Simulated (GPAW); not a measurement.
This GPAW 26.7.0 run on CrN needs a look.

Contents of run.py:

```python
from ase.dft.bandgap import bandgap
from ase.io import read, write
from ase.units import GPa
from gpaw import GPAW, PW

atoms = read('CrN.xyz')
atoms.set_initial_magnetic_moments([3.0, 0.0])

calc = GPAW(mode=PW(800),
            xc='LDA',
            kpts={'size': (8, 8, 8), 'gamma': True},
            occupations={'name': 'fermi-dirac', 'width': 0.05},
            nbands=15,
            convergence={'density': 1e-05, 'energy': 1e-05},
            maxiter=4,
            txt='gpaw.txt')
atoms.calc = calc
energy = atoms.get_potential_energy()
forces = atoms.get_forces()
stress = atoms.get_stress()
calc.write('gs.gpw')
write('result.traj', atoms)
print(f'Energy: {energy:.6f} eV')
print('Forces (eV/A):')
print(forces.round(4))
print('Stress (GPa):', (stress / GPa).round(3))
print('Moments:', calc.get_magnetic_moments().round(3))
print('Fermi level:', round(calc.get_fermi_level(), 4), 'eV')
print(f'Gap: {bandgap(calc)[0]:.4f} eV, direct: {bandgap(calc, direct=True)[0]:.4f} eV')
```

File CrN.xyz:

```xyz
2
Lattice="2.6717856673 0.0000000000 0.0000000000 -1.3358928337 2.3138342614 0.0000000000 0.0000000000 0.0000000000 2.5789430800" Properties=species:S:1:pos:R:3 pbc="T T T"
Cr     1.3358928338      0.7712780871      1.2894715400
N     -0.0000000002      1.5425561743      0.0000000000
```

Potentials or basis: the program's PAW data sets (release 1.2.1) made for this functional, pw.

Command:

```bash
$ OMP_NUM_THREADS=1 python run.py
```

gpaw.txt:

```text
__  _  _
 | _ |_)|_||  |
 |__||  | ||/\| - 26.7.0

Input parameters:
  mode=PW(ecut=800.0),
  convergence={'density': 1e-05, 'energy': 1e-05},
  kpts=MonkhorstPack(size=(8, 8, 8), gamma=True),
  maxiter=4,
  nbands=15,
  occupations=Occupations(name='fermi-dirac', width=0.05),
  xc=XC(name='LDA')

Diagonalizing LCAO Hamiltonian
Converting LCAO to pw mode

          Cr
        N

Atoms  # Å, Bohr magnetons
|   | symbol |         x |        y |        z |    initial magnetic moments |
|---|--------|-----------|----------|----------|-----------------------------|
| 0 |     Cr |  1.335893 | 0.771278 | 1.289472 | ( 0.0000,  0.0000,  3.0000) |
| 1 |      N | -0.000000 | 1.542556 | 0.000000 | ( 0.0000,  0.0000,  0.0000) |

Unit cell  # Å
| periodic |         x |        y |        z |  lengths |     angles |
|----------|-----------|----------|----------|----------|------------|
|      yes |  2.671786 | 0.000000 | 0.000000 | 2.671786 |  90.000000 |
|      yes | -1.335893 | 2.313834 | 0.000000 | 2.671786 |  90.000000 |
|      yes |  0.000000 | 0.000000 | 2.578943 | 2.578943 | 120.000000 |

Number of symmetries: 12
Symmetry operations  # r_c * U_cc + t_c -> r_c
|    | kind |            matrix            |
[... 105 lines left out ...]
    |    p |        |      19.974 |    0.529 |
    |    d |        |       0.000 |    0.577 |

    Using partial waves for N as LCAO basis

Reference energy: -29997.557805  # eV

eigensolver:
  PPCG
  Converge bands: occupied
  niter=2

density mixing:
  MSR1-Mixer
  Pratt-step length: 0.05
  Maximum mixing coefficient: 0.75
  Old densities: 10
  SVD Regularization: 0.005
  Good broyden scale: 1.0
  Trust region scale: 1.0
  Backstep threshold: 4.0
  History deletion threshold: 6.0
  Fourier metric: weight=20.0, sigma=0.015

occupation numbers:
  Fermi-Dirac:
    width: 0.0500  # eV

poisson solver:
  ecut: 6400.0  # eV

xc functional:
  name: None

convergence criteria:
- Maximum integral of absolute [dens]ity change: 1e-05 electrons / valence electron
- Maximum [total energy] change in last 3 cyles: 1e-05 eV / valence electron
- Maximum integral of absolute [eigenst]ate change: 4e-08 eV^2 / valence electron
maximum number of iterations: 4

SCF iterations
|iter     | |      energy | eigst |  dens |  magmom |
|---------|-|-------------|-------|-------|---------|
|iter:   1| |  -21.391246 | +0.25 |       |  +2.9892|
|iter:   2| |  -21.127581 | -1.64 | -0.50 |  +2.8891|
|iter:   3| |  -20.991970 | -1.32 | -0.55 |  +1.9876|
|iter:   4| |  -21.152957 | -2.30 | -0.88 |  +1.3227|
```

On the terminal:

```text
gpaw.KohnShamConvergenceError
```

Question: How did it end, and where is the flaw?

Answer: The run did not converge. The input holds a flaw that was put in on purpose: too few SCF iterations allowed.

Cost: the LDA single point behind this (2 atoms in its input) lasted 14 s of wall time on one thread of Arm Neoverse V1. The host was shared with other jobs.
